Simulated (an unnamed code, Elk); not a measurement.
**Where the states of LaMg lie**

```yaml
crystal:
  lattice:
    - [3.96500, 0.00000, 0.00000]
    - [0.00000, 3.96500, 0.00000]
    - [0.00000, 0.00000, 3.96500]
  atoms:
    - { symbol: La, position: [0.50000, 0.50000, 0.50000] }
    - { symbol: Mg, position: [0.00000, 0.00000, 0.00000] }
```

The cell is COD entry 9008820, as deposited and not checked against the literature; nothing was relaxed.

Spin–orbit coupling is left out, though it moves levels of the heavy atoms by tenths of an eV or more.

The calculation used DFT, PBE, all-electron APW+lo, Dirac cores, scalar-relativistic bands (Elk 11.2.3 with local patches).

The runs use a Γ-centred 7×7×7 k mesh, Fermi–Dirac smearing of 0.0544 eV, R·Kmax = 8 on the mean sphere radius, lmax = 10, no spin polarisation; local orbitals for empty d or f shells were added to the species files; the unnamed code's LAPW agrees with Elk's plain run of this crystal in finding no gap (where the two part, Elk's levels and gaps are left out).

**Question.** Which of the resolved shells contributes most within 0.3 eV of the Fermi level?

**Answer.** La d, with 27 % of all states there; La f follows with 5 %.

**Question.** Tabulate the density of states.

**Answer.** States per eV and cell, averaged over 0.6 eV, from -4.9 to 5.9 eV, with energies (bin centres) from the Fermi level; empty bins are left out. The partial columns, the largest 3 alone, are parts inside the muffin-tin spheres by angular momentum, or the part between the spheres (interstitial), summed over atoms of an element.
```csv
E (eV),total,La f,interstitial,La d
-4.8,0.03,0.00,0.02,0.00
-4.2,0.19,0.00,0.14,0.00
-3.6,0.38,0.00,0.28,0.01
-3.0,0.93,0.00,0.66,0.05
-2.4,1.71,0.01,1.17,0.19
-1.9,0.27,0.00,0.18,0.04
-1.3,1.02,0.01,0.71,0.17
-0.7,2.56,0.06,1.71,0.52
-0.1,2.20,0.09,1.35,0.58
0.5,1.53,0.16,0.87,0.39
1.0,3.84,1.38,1.46,0.81
1.6,15.64,12.82,1.89,0.73
2.2,9.46,7.21,1.21,0.90
2.8,3.23,0.87,1.11,1.08
3.3,1.52,0.17,0.60,0.65
3.9,0.69,0.07,0.31,0.22
4.5,0.41,0.06,0.18,0.09
5.1,1.94,0.15,0.74,0.81
5.7,1.74,0.09,0.66,0.78
```

Wall times with 2 atoms in the input: unnamed code, 16 s on one thread of AMD EPYC 7B13 (Zen 3). Time covers all that its run computed. The hosts were shared, and the unnamed code was a development build.
